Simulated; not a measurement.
**Gradients around a point defect in BP with Ge replacing P**

Defect: Ge replacing P, cell charge -1, 54 atoms; a supercell of BP (zinc blende type, F-43m) built from a structure deposited in the COD, with the ions relaxed around the defect (PBE).

```cif
data_GeB27P26
_symmetry_space_group_name_H-M 'F-43m'
_symmetry_Int_Tables_number 216
_cell_length_a 13.6140
_cell_length_b 13.6140
_cell_length_c 13.6140
_cell_angle_alpha 90.000
_cell_angle_beta 90.000
_cell_angle_gamma 90.000
loop_
_atom_site_label
_atom_site_type_symbol
_atom_site_symmetry_multiplicity
_atom_site_Wyckoff_symbol
_atom_site_fract_x
_atom_site_fract_y
_atom_site_fract_z
B1 B 16 e 0.4135 0.0865 0.4135
B3 B 24 g 0.7500 0.0825 0.7500
B5 B 48 h 0.7496 0.9167 0.5833
B14 B 4 d 0.7500 0.7500 0.7500
B18 B 16 e 0.0833 0.5833 0.9167
Ge Ge 4 a 0.5000 0.0000 0.5000
P29 P 48 h 0.6668 0.0011 0.6668
P32 P 16 e 0.8334 0.8334 0.6666
P36 P 16 e 0.1668 0.6668 0.8332
P42 P 24 f 0.0000 0.6669 0.0000
```

One atom of each set is listed; the run and its k-mesh use a cell of 54 atoms with edges of 9.63, 9.63, 9.63 Å.

Computed with an electronic-structure code: DFT, PBE, plane waves and PAW, scalar-relativistic, 420 eV cutoff, Γ-centred 3×3×3 k-points, Fermi–Dirac smearing 0.01 eV, cell charge -1.

C_Q = eQV_zz/h, which is 24.18 MHz for Q = 1 b and V_zz = 10²¹ V/m²; η = (V_xx − V_yy)/V_zz.

Moments used: Q(73Ge) = -196.0 mb; Q(11B) = 40.59 mb. A dash for C_Q marks nuclei without such a moment.

Task: What gradients do the nuclei at and around the defect feel?

Result: The run is not spin-polarised.

```json
{"site": "Ge", "atoms alike": "1", "distance (Å)": "0.00", "to the next image (Å)": "9.63", "V_zz (10²¹ V/m²)": "0.00", "η": "–", "C_Q (MHz)": "0"}
{"site": "B1", "atoms alike": "4", "distance (Å)": "2.04", "to the next image (Å)": "8.05", "V_zz (10²¹ V/m²)": "-0.74", "η": "0.00", "C_Q (MHz)": "-0.726"}
{"site": "P29", "atoms alike": "12", "distance (Å)": "3.21", "to the next image (Å)": "6.42", "V_zz (10²¹ V/m²)": "-1.31", "η": "0.47", "C_Q (MHz)": "–"}
{"site": "B5", "atoms alike": "12", "distance (Å)": "3.76", "to the next image (Å)": "6.72", "V_zz (10²¹ V/m²)": "0.057", "η": "0.76", "C_Q (MHz)": "0.056"}
{"site": "P42", "atoms alike": "6", "distance (Å)": "4.54", "to the next image (Å)": "7.18", "V_zz (10²¹ V/m²)": "0.17", "η": "0.91", "C_Q (MHz)": "–"}
{"site": "B3", "atoms alike": "6", "distance (Å)": "4.94", "to the next image (Å)": "4.94", "V_zz (10²¹ V/m²)": "-0.22", "η": "0.92", "C_Q (MHz)": "-0.213"}
{"site": "P32", "atoms alike": "4", "distance (Å)": "5.56", "to the next image (Å)": "5.56", "V_zz (10²¹ V/m²)": "0.13", "η": "0.00", "C_Q (MHz)": "–"}
{"site": "P36", "atoms alike": "4", "distance (Å)": "5.56", "to the next image (Å)": "5.56", "V_zz (10²¹ V/m²)": "0.18", "η": "0.00", "C_Q (MHz)": "–"}
{"site": "B18", "atoms alike": "4", "distance (Å)": "5.89", "to the next image (Å)": "5.89", "V_zz (10²¹ V/m²)": "-0.018", "η": "0.00", "C_Q (MHz)": "-0.017"}
{"site": "B14", "atoms alike": "1", "distance (Å)": "5.90", "to the next image (Å)": "5.90", "V_zz (10²¹ V/m²)": "0.00", "η": "–", "C_Q (MHz)": "0"}
```

In the pure host every site is cubic and has no gradient, so all of these come from the defect and its images; values under about 0.05 can also be noise of the relaxation.

The impurity has 4 B at 2.04 Å; also 12 P at 3.21 Å.

The defect repeats with the cell of 54 atoms, so it feels its images. B3, P32, P36, B18 and B14 lie about as near to a second image as to the first, so V_zz and η there (zeros too) aren't those beside a lone defect. The relaxation keeps the site symmetry -43m of the start, so the impurity can't leave its site; a start off the site could end lower. A uniform background compensates the cell's charge. Where η is near 1 the sign of V_zz means little.

Time and hardware: the run behind this (54 atoms in its input) took 59 s on one thread of AMD EPYC 9R45 (Zen 5). Command: `dft run input.yaml --threads 1 --pin off --max-ram 3072MiB --backend cpu --events-out ev --progress --plain --runs-dir out`. The machine was shared, so the time is rough. The program was a development build.
